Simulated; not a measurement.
**SrFeO3: single point with PBEsol+U**

SrFeO3:

```
Sr Fe O
1.0
     3.82881    0.00000    0.00000
     0.00000    3.82881    0.00000
     0.00000    0.00000    3.82881
Sr Fe O
1 1 3
Cartesian
  0.0000 0.0000 0.0000
  1.9144 1.9144 1.9144
  1.9144 1.9144 0.0000
  1.9144 0.0000 1.9144
  0.0000 1.9144 1.9144
```

The cell is a database's computed one.

```json
{"Program": "unnamed code", "Task": "single point", "Functional": "PBEsol", "Potentials or basis": "built-in PAW", "Cutoff": "420 eV (not typed: the program's choice for these potentials)", "k mesh": "5 × 5 × 5", "Occupations": "fermi-dirac, width 0.05 eV", "Spin": "collinear spin, ferromagnetic start", "Starting moments": "[0.0, 3.0, 0.0, 0.0, 0.0] μB", "Hubbard terms": "Fe d U = 2 eV"}
```

```
Pressure               : -2.5 GPa
Band gap on the k mesh : none (metal or under the smearing width)
Net moment             : 3.76 μB per cell
Absolute moment        : 3.88 μB per cell
Site moments           : Sr +0.01; Fe +3.02; O +0.13 μB
```

Levels at points of the mesh, in eV from the Fermi level:
Spin up:
```tsv
k point	band 22	band 23	band 24	band 25	band 26	band 27
(0.00, 0.00, 0.00)	-1.95	-1.19	-1.19	-1.19	5.00	5.00
```
Spin down:
```tsv
k point	band 16	band 17	band 18	band 19	band 20	band 21	band 22	band 23	band 24	band 25
(0.00, 0.00, 0.00)	-1.62	-1.62	-0.97	-0.97	-0.97	-0.26	-0.26	-0.26	0.86	0.86
```

Eigenvalues of the final occupation matrices:
```tsv
site	spin	trace	eigenvalues
site 1	1	4.60	0.80 0.80 1.00 1.00 1.00
site 1	2	1.43	0.27 0.27 0.27 0.31 0.31
```

Run time: 28 s on 2 threads of Intel(R) Xeon(R) Platinum 8259CL CPU @ 2.50GHz (Skylake/Cascade Lake) (shared host), peak memory 0.69 GiB.

Caveat: the magnetic or orbital state may not be the lowest; the pressure holds a Pulay correction of +0.7 GPa for the finite cutoff; a cell with one magnetic atom can't hold antiferromagnetic order, which such compounds often take; the PAW data sets come from PBE, with cores solved anew for the run's functional, which leaves a small shift of forces and pressure. The state reached can hang on the start; a lower one may exist.
